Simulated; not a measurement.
# TaS2 (P-3m1): notebook, part 3 of 3

## (11) Single point, LDA, 17.85 Å³/atom (volume scaled by 0.94)

Contents of input.yaml:

```yaml
crystal:
  lattice:
    - [3.2816134642, 0.0, 0.0]
    - [-1.6408067321, 2.8419606254, 0.0]
    - [0.0, 0.0, 5.7403745971]
  atoms:
    - { symbol: Ta, position: [0.0, 0.0, 0.0] }
    - { symbol: S, position: [0.6666666667, 0.3333333333, 0.75] }
    - { symbol: S, position: [0.3333333333, 0.6666666667, 0.25] }
kpoints:
  mp_grid: { grid: [9, 9, 5] }
scf:
  occupations: { method: fermi_dirac, width: 0.05 }
hamiltonian:
  xc: lda
  pseudopotentials: { kind: all_electron, lapw: { basis_error: 0.002 } }
output:
  forces: true
  stress: true
  eigenvalues: true
```

On the command line:

```console
dft run input.yaml --threads 2 --pin off --max-ram 8192MiB --backend cpu --events-out ev --progress --plain --runs-dir out
```

Wall time 26 s (2 threads of Intel Xeon at 2.50GHz (Skylake/Cascade Lake), shared host); peak memory 0.46 GiB.

The run converged. Its results:

| Quantity | Value |
| --- | --- |
| Free energy | -445983.2180 eV |
| Pressure | 11.5 GPa |
| Largest force | 1.898 eV/Å |
| Band gap on the k mesh | none (metal or under the smearing width) |

Caveat: forces of over 1 eV/Å show positions far from the minimum, so gaps and moduli don't describe the material at rest.

## (12) Single point, LDA, 18.23 Å³/atom (volume scaled by 0.96)

Changes to input.yaml since step 11:

```diff
@@ -2,5 +2,5 @@
   lattice:
-    - [3.2816134642, 0.0, 0.0]
-    - [-1.6408067321, 2.8419606254, 0.0]
-    - [0.0, 0.0, 5.7403745971]
+    - [3.3047241796, 0.0, 0.0]
+    - [-1.6523620898, 2.8619750921, 0.0]
+    - [0.0, 0.0, 5.7808011022]
   atoms:
```

Potentials or basis: all-electron LAPW, scalar-relativistic.

On the command line:

```console
dft run input.yaml --threads 2 --pin off --max-ram 8192MiB --backend cpu --events-out ev --progress --plain --runs-dir out
```

Wall time 26 s (2 threads of Intel Xeon at 2.50GHz (Skylake/Cascade Lake), shared host); peak memory 0.46 GiB.

It converged, with:

| Item | Value |
| --- | --- |
| Free energy | -445983.2863 eV |
| Pressure | 7.8 GPa |
| Largest force | 1.495 eV/Å |
| Band gap on the k mesh | none (metal or under the smearing width) |

Caveat: forces of over 1 eV/Å show positions far from the minimum, so gaps and moduli don't describe the material at rest.

## (13) Single point, LDA, 18.60 Å³/atom (volume scaled by 0.98)

Changes to input.yaml since step 12:

```diff
@@ -2,5 +2,5 @@
   lattice:
-    - [3.3047241796, 0.0, 0.0]
-    - [-1.6523620898, 2.8619750921, 0.0]
-    - [0.0, 0.0, 5.7808011022]
+    - [3.3275161011, 0.0, 0.0]
+    - [-1.6637580505, 2.8817134751, 0.0]
+    - [0.0, 0.0, 5.8206699559]
   atoms:
```

On the command line:

```console
dft run input.yaml --threads 2 --pin off --max-ram 8192MiB --backend cpu --events-out ev --progress --plain --runs-dir out
```

Wall time 24 s (2 threads of Intel Xeon at 2.50GHz (Skylake/Cascade Lake), shared host); peak memory 0.45 GiB.

It converged, with:

```yaml
Free_energy: -445983.3297 eV
Pressure: 4.4 GPa
Largest_force: 1.120 eV/Å
Band_gap_on_the_k_mesh: none (metal or under the smearing width)
```

Caveat: forces of over 1 eV/Å show positions far from the minimum, so gaps and moduli don't describe the material at rest.

## (14) Single point, LDA, 18.98 Å³/atom

Changes to input.yaml since step 13:

```diff
@@ -2,5 +2,5 @@
   lattice:
-    - [3.3275161011, 0.0, 0.0]
-    - [-1.6637580505, 2.8817134751, 0.0]
-    - [0.0, 0.0, 5.8206699559]
+    - [3.35, 0.0, 0.0]
+    - [-1.675, 2.9011851027, 0.0]
+    - [0.0, 0.0, 5.86]
   atoms:
```

On the command line:

```console
dft run input.yaml --threads 2 --pin off --max-ram 8192MiB --backend cpu --events-out ev --progress --plain --runs-dir out
```

Wall time 23 s (2 threads of Intel Xeon at 2.50GHz (Skylake/Cascade Lake), shared host); peak memory 0.44 GiB.

Results (log left out):

- Free energy: -445983.3502 eV
- Pressure: 1.4 GPa
- Largest force: 0.772 eV/Å
- Band gap on the k mesh: none (metal or under the smearing width)

## (15) Single point, LDA, 19.36 Å³/atom (volume scaled by 1.02)

Changes to input.yaml since step 14:

```diff
@@ -2,5 +2,5 @@
   lattice:
-    - [3.35, 0.0, 0.0]
-    - [-1.675, 2.9011851027, 0.0]
-    - [0.0, 0.0, 5.86]
+    - [3.372186077, 0.0, 0.0]
+    - [-1.6860930385, 2.920398809, 0.0]
+    - [0.0, 0.0, 5.898809078]
   atoms:
```

Potentials or basis: all-electron LAPW, scalar-relativistic.

On the command line:

```console
dft run input.yaml --threads 2 --pin off --max-ram 8192MiB --backend cpu --events-out ev --progress --plain --runs-dir out
```

It took 23 s on 2 threads of Intel Xeon at 2.50GHz (Skylake/Cascade Lake), shared host; peak memory 0.44 GiB.

It converged, with:

| Property | Result |
| --- | --- |
| Free energy | -445983.3503 eV |
| Pressure | -1.3 GPa |
| Largest force | 0.446 eV/Å |
| Band gap on the k mesh | none (metal or under the smearing width) |

## (16) Single point, LDA, 19.74 Å³/atom (volume scaled by 1.04)

Changes to input.yaml since step 15:

```diff
@@ -2,5 +2,5 @@
   lattice:
-    - [3.372186077, 0.0, 0.0]
-    - [-1.6860930385, 2.920398809, 0.0]
-    - [0.0, 0.0, 5.898809078]
+    - [3.3940840028, 0.0, 0.0]
+    - [-1.6970420014, 2.939362969, 0.0]
+    - [0.0, 0.0, 5.9371141064]
   atoms:
```

On the command line:

```console
dft run input.yaml --threads 2 --pin off --max-ram 8192MiB --backend cpu --events-out ev --progress --plain --runs-dir out
```

Wall time 23 s (2 threads of Intel Xeon at 2.50GHz (Skylake/Cascade Lake), shared host); peak memory 0.43 GiB.

The run converged. Its results:

* Free energy: -445983.3320 eV
* Pressure: -3.8 GPa
* Largest force: 0.143 eV/Å
* Band gap on the k mesh: none (metal or under the smearing width)

## (17) Single point, LDA, 20.12 Å³/atom (volume scaled by 1.06)

Changes to input.yaml since step 16:

```diff
@@ -2,5 +2,5 @@
   lattice:
-    - [3.3940840028, 0.0, 0.0]
-    - [-1.6970420014, 2.939362969, 0.0]
-    - [0.0, 0.0, 5.9371141064]
+    - [3.4157029551, 0.0, 0.0]
+    - [-1.7078514776, 2.9580855309, 0.0]
+    - [0.0, 0.0, 5.9749311394]
   atoms:
```

On the command line:

```console
dft run input.yaml --threads 2 --pin off --max-ram 8192MiB --backend cpu --events-out ev --progress --plain --runs-dir out
```

It took 22 s on 2 threads of Intel Xeon at 2.50GHz (Skylake/Cascade Lake), shared host; peak memory 0.43 GiB.

It converged, with:

- Free energy: -445983.2969 eV
- Pressure: -6.0 GPa
- Largest force: 0.139 eV/Å
- Band gap on the k mesh: none (metal or under the smearing width)

## (18) Equation of state, LDA

Potentials or basis: all-electron LAPW, scalar-relativistic.

No new run: the results of the series are fitted here.

What came out:

```
Equilibrium volume                        : 19.18 Å³/atom
Bulk modulus at fixed shape and positions : 138 GPa
Pressure derivative of the bulk modulus   : 4.1
```

Energy against volume, from the lowest point:
```
volume (Å³/atom)  energy (meV/atom)
          17.845              44.13
          18.225              21.35
          18.605               6.89
          18.984               0.04
          19.364               0.00
          19.744               6.13
          20.123              17.81
```

Caveat: the cell was scaled at fixed shape and fractional positions, which overstates the stiffness of a crystal with free parameters, most of all of layers and chains. The run has no spin-orbit coupling, so splittings on Ta are missing.

## (19) For comparison

An earlier run on the cell as given: functional PBEsol; potentials or basis all-electron LAPW, scalar-relativistic; cutoff 282 eV (chosen from the basis error); basis error allowed 0.001 eV/atom; k mesh 9 × 9 × 5; occupations fermi-dirac, width 0.05 eV; no spin polarisation.

- Pressure: 4.4 GPa
- Largest force: 0.988 eV/Å
- Band gap on the k mesh: none (metal or under the smearing width)
- Loewdin charges: Ta +0.52; S -0.17 e

## (20) The runs side by side

```tsv
task	level	cutoff (eV)	basis error allowed	pressure (GPa)	largest force (eV/Å)
band structure	PBEsol	258	0.002 eV/atom	4.4	0.99
band structure	LDA	259	0.002 eV/atom	1.4	0.77
equation of state	LDA	-	0.002 eV/atom	-	-
single point	PBEsol	282	0.001 eV/atom	4.4	0.99
```

Alike in all rows: potentials or basis all-electron LAPW, scalar-relativistic; no spin polarisation; cell as given; k mesh 9 × 9 × 5; smearing fermi-dirac 0.05 eV.

The pressure there spans 1.4 GPa (LDA) to 4.4 GPa (PBEsol); a positive pressure means that this level wants a larger cell, a negative one a smaller.

Caveats: spin-orbit coupling is left out, which moves the levels of the heavy elements (some runs); this functional lacks dispersion, which binds the layers, so the pressure and a relaxed spacing across them are unreliable (some runs); the cell was scaled at fixed shape and fractional positions, which overstates the stiffness of a crystal with free parameters, most of all of layers and chains (some runs).

Compare energies only between runs with the same functional and basis.
